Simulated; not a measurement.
The system is TlBr.

```
Tl Br
1.0
     3.98000    0.00000    0.00000
     0.00000    3.98000    0.00000
     0.00000    0.00000    3.98000
Tl Br
1 1
Cartesian
  0.0000 0.0000 0.0000
  1.9900 1.9900 1.9900
```

```yaml
Program: an electronic-structure code
Task: relaxation of cell and atoms
Functional: RPBE
Dispersion: D4
Potentials_or_basis: built-in PAW
Cutoff: "420 eV (not typed: the program's choice for these potentials)"
k_mesh: 7 × 7 × 7
Occupations: fermi-dirac, width 0.05 eV
Spin: no spin polarisation
```

At the start: volume 31.52 Å³/atom.

Task: Where does the relaxation end?

Result: It ends after 7 steps and the volume is 35.50 Å³/atom (+12.6 %); space group Pm-3m (No. 221, to 0.05 Å).

Step by step:
| step | energy change (eV) | largest force (eV/Å) | volume (Å³) |
| --- | --- | --- | --- |
| 1 | 0.0000 | 0.0000 | 63.04 |
| 2 | -0.2850 | 0.0000 | 72.84 |
| 3 | -0.2969 | 0.0000 | 71.99 |
| 4 | -0.3032 | 0.0000 | 71.22 |
| 5 | -0.3036 | 0.0000 | 70.94 |
| 6 | -0.3036 | 0.0000 | 71.00 |
| 7 | -0.3044 | 0.0000 | 71.00 |

Final structure:
```xyz
2
Lattice="4.1409 0.0000 0.0000 0.0000 4.1409 0.0000 0.0000 0.0000 4.1409" Properties=species:S:1:pos:R:3 pbc="T T T"
Tl    0.0000    0.0000    0.0000
Br    2.0705    2.0705    2.0705
```

Caveat: the plane-wave basis is chosen anew once the cell has moved, so the energies of steps on either side of that aren't comparable; the volume moved by +13 % from the deposited cell, more than functionals usually miss; the PAW data sets come from PBE, with cores solved anew for the run's functional, which leaves a small shift of forces and pressure.

Cost: the RPBE+D4 cell relaxation behind this (2 atoms in its input) took 28 s of wall time on 2 threads of Intel Xeon at 2.5 GHz (Skylake/Cascade Lake), with a peak memory of 0.34 GiB. Command: `dft run input.yaml --threads 2 --pin off --max-ram 5632MiB --backend cpu --events-out ev --progress --plain --runs-dir out`. The host was shared with other jobs. The program was a development build.
